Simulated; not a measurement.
Energy against total moment in AlCr2B2

AlCr2B2 is taken as a measured crystal structure (space group Cmmm), 5 atoms in the cell. Sizeable forces remain on the atoms, so the positions aren't those of the computed minimum. The computed pressure is over 10 GPa in size, so the cell is far from the computed equilibrium volume (the chosen U may not suit it). Source: COD entry 4343334; the sample's temperature and pressure aren't taken into account, and it need not be the stable phase.

```
Cr Al B
1.0
     1.46865   -5.52565    0.00000
     1.46865    5.52565    0.00000
     0.00000    0.00000    2.96750
Cr Al B
2 1 2
Direct
  0.85314 0.14686 0.00000
  0.14686 0.85314 0.00000
  0.50000 0.50000 0.50000
  0.70599 0.29401 0.50000
  0.29401 0.70599 0.50000
```

Site labels below count the atoms in this order, from 1.

Method: DFT, PBE+U, PAW, plane waves, scalar-relativistic in a development build ahead of 0.2.0.

```yaml
Hubbard_term_Dudarev_form: U − J = 3.7 eV on Cr d, on Löwdin-orthonormalised all-electron atomic orbitals
Plane-wave_cutoff: 420 eV
k-point_mesh: 7×7×7 (Γ-centred)
Occupations: Gaussian smearing, 0.1 eV
Valence_electrons: 37
```

Moments by site are taken inside atomic spheres; the rest lies between them.

A static U favours moments and orbital order; the result depends on U and need not be the measured state. The U is a test value, not one fitted to this metal, and a U on a metal's d shells tends to overstate moments.

For a metal this mesh leaves errors of several meV/atom.

The total moment of the cell is held fixed (separate Fermi levels for the two spins), shared at the start among the Cr atoms with one sign; no search for lower states follows. F is the free energy per cell, and F(lowest) that of the lowest run, the runs with a free moment included. A row is the solution that its start led to, not a proven minimum at that M. The run at M = 0 starts without moments and gives the spin-unpolarised solution; a state with cancelling moments wasn't tried, and may lie lower. The program warns that the SCF threshold is loose for stress, so pressures can be off by 0.1 GPa or more.

The run at M = 3.79 μB took 7.4 s on 2 threads of Arm Neoverse V2, with other jobs on the host, peak memory 0.48 GiB.

| fixed M (μB/cell) | F − F(lowest) (meV/cell) | moments of Cr1 Cr2 (μB) | absolute moment (μB) | pressure (GPa) |
| --- | --- | --- | --- | --- |
| 0.00 | 1117 | 0.00 0.00 | 0.00 | -4.1 |
| 0.95 | 828 | 0.55 0.55 | 1.63 | -1.3 |
| 1.90 | 639 | 0.99 0.99 | 2.70 | 3.2 |
| 2.85 | 380 | 1.50 1.50 | 4.01 | 8.2 |
| 3.79 | 178 | 1.90 1.90 | 4.94 | 13.8 |
| 4.74 | 75 | 2.35 2.35 | 6.11 | 20.3 |
| 5.69 | 2 | 2.67 2.67 | 6.89 | 29.7 |
| 6.64 | 228 | 2.90 2.90 | 7.41 | 38.5 |
| 7.59 | 994 | 3.08 3.08 | 7.88 | 47.5 |

The lowest fixed-moment run is the one at M = 5.69 μB (2 meV). With the constraint released: “parallel moments, free total moment [Cr1 3.00, Cr2 3.00 μB]” ends at 5.56 μB, 0 meV; “parallel moments scaled by 0.1, free total moment [Cr1 0.30, Cr2 0.30 μB]” ends at 5.56 μB, 0 meV. No free run was started from opposed moments. At M = 0.95 μB the absolute moment far exceeds M, as opposite spins partly cancel within or between atoms, so the M = 0 row needn't join the others.
